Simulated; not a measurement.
Theory: DFT r2SCAN, scalar-relativistic, plane waves, PAW. All cells share a 500 eV cutoff and Γ-centred k meshes spaced at most 0.3 Å⁻¹ (0.19 for metals, 2π included).

All energies are static (0 K, no zero-point motion). Larger cells and other orderings weren't all tried, so the list isn't exhaustive. For metals, differences of a few meV/atom aren't resolved. Spin–orbit coupling is left out. No run is spin-polarised.

6 distinct structures were compared, and only named types are asked about.

Which is lower for HfS₃, the TiAl3 (D0_22) or the anti-Li3N structure, and by how much?

The anti-Li3N structure, by 285 meV/atom. It takes 22.8 Å³/atom against 17.6.

Which is lower for HfS₃, the TiAl3 (D0_22) or the Cu3Au (L1_2) structure, and by how much?

The TiAl3 (D0_22) structure, by 371 meV/atom. It takes 17.6 Å³/atom against 17.0.

Which is lower for HfS₃, the Ni3Sn (D0_19) or the TiAl3 (D0_22) structure, and by how much?

The TiAl3 (D0_22) structure, by 28 meV/atom. It takes 17.6 Å³/atom against 17.0.

Timing: 9 of the runs behind this (r2SCAN cell relaxation; inputs of 2 to 32 atoms) needed 42 s to 16 min of wall time each (median 4.3 min), on 1 to 2 threads of various AMD EPYC and Arm Neoverse processors (where recorded). Some hosts were shared with other jobs. The program was a development build.
